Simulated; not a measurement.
**SCF settings and convergence: Ni**

System: Ni, an experimental structure (space group Fm-3m); the cell holds 1 atom. Source: COD entry 4320495, which need not be the ambient phase.

```xyz
1
Lattice="0.0000 1.7660 1.7660 1.7660 0.0000 1.7660 1.7660 1.7660 0.0000" Properties=species:S:1:pos:R:3 pbc="T T T"
Ni    0.0000    0.0000    0.0000
```

Numbers behind element symbols give the atom's place in this list.

Level of theory: DFT, PBE, PAW, plane waves, scalar-relativistic.

```
Plane-wave cutoff : 420 eV
k-point mesh      : 13×13×13 (Γ-centred)
Occupations       : Fermi–Dirac smearing, 0.1 eV
Spin              : collinear, starting moments Ni1 2.00 μB
```

Moments by site are taken inside atomic spheres; the rest lies between them.

The starting density is a sum of atomic densities. β is the mixing step of the charge; the magnetisation has a step of its own, which the program sets unless it is named.

A small moment in a metal is sensitive to the mesh and the smearing. With one magnetic atom in the cell its copies can only be parallel; orders in a larger cell may lie lower. Only one magnetic start was run, with no search, so the state need not be the lowest.

Launched as:
```sh
dft run input.yaml --threads 2 --pin off --max-ram 5120MiB --backend cpu --events-out ev --progress --plain --runs-dir out
```

Machine: 2 threads of Arm Neoverse V2, on a shared host.

Each row changes the named settings. The search for lower states is off throughout, and rows that name a mixer don't switch to direct minimisation unless they say so. “A, then B” is a new run with the settings A changed by B. Counts include iterations that the program adds to test a close or to solve more bands, and some failed runs stop two short of their limit.

```csv
settings,iteration limit,outcome,wall time (s),result against the default run
default SCF settings,default,converged in 9 iterations,1.4,reference
"Broyden, β 0.1, history 16, no preconditioner",60,converged in 18 iterations,1.7,the same free energy
"Anderson, β 0.2, history 2, no preconditioner",60,converged in 19 iterations,1.6,the same free energy
"Anderson, β 3.0, history 8",60,input refused,0.03,"invalid value for `scf.mixing.beta`: must be finite and in (0, 1]; got 3"
"Anderson, β 3.0, history 8, then β lowered to 0.75",60,converged in 12 iterations,1.2,the same free energy
"Broyden, β 0.5, preconditioner local Kerker",60,converged in 14 iterations,1.4,the same free energy
k-point mesh 7x7x7,60,converged in 10 iterations,0.47,"free energy shifted by +6.6 meV/atom, pressure -2.0 GPa against -1.9, moments Ni1 0.62 μB against Ni1 0.67"
direct minimisation,150,converged in 13 iterations,2.6,the same free energy
"Anderson, β 1.0, history 4, no preconditioner",60,converged in 18 iterations,1.7,the same free energy
"linear mixing, β 0.9, no preconditioner",60,not converged after 60 iterations,11,cycles
"linear mixing, β 0.9, no preconditioner, then β lowered to 0.225",60,converged in 49 iterations,3.1,the same free energy
"linear mixing, β 0.9, no preconditioner, then mixing history raised to 8",60,converged in 13 iterations,1.4,the same free energy
"linear mixing, β 0.9, no preconditioner, then Kerker preconditioner added",60,not converged after 60 iterations,9.4,cycles
"linear mixing, β 0.9, no preconditioner, then a switch to direct minimisation allowed after 20 iterations, with a limit of 60",60,converged in 29 iterations,9.2,"a free energy 40.0 meV/atom higher (another state), pressure -2.7 GPa against -1.9, moments Ni1 0.00 μB against Ni1 0.67"
"linear mixing, β 0.2, Kerker",60,converged in 55 iterations,2.9,the same free energy
```

With the default settings (MSR1 mixing, preconditioner none) the run converges, spin-polarised, site moments Ni1 0.67 μB, total 0.63 μB per cell, no gap on the k-mesh. At the default threshold and band count the same state takes 9 iterations at best (“default SCF settings”) and 55 at worst (“linear mixing, β 0.2, Kerker”). 3 of 15 runs gave no result.
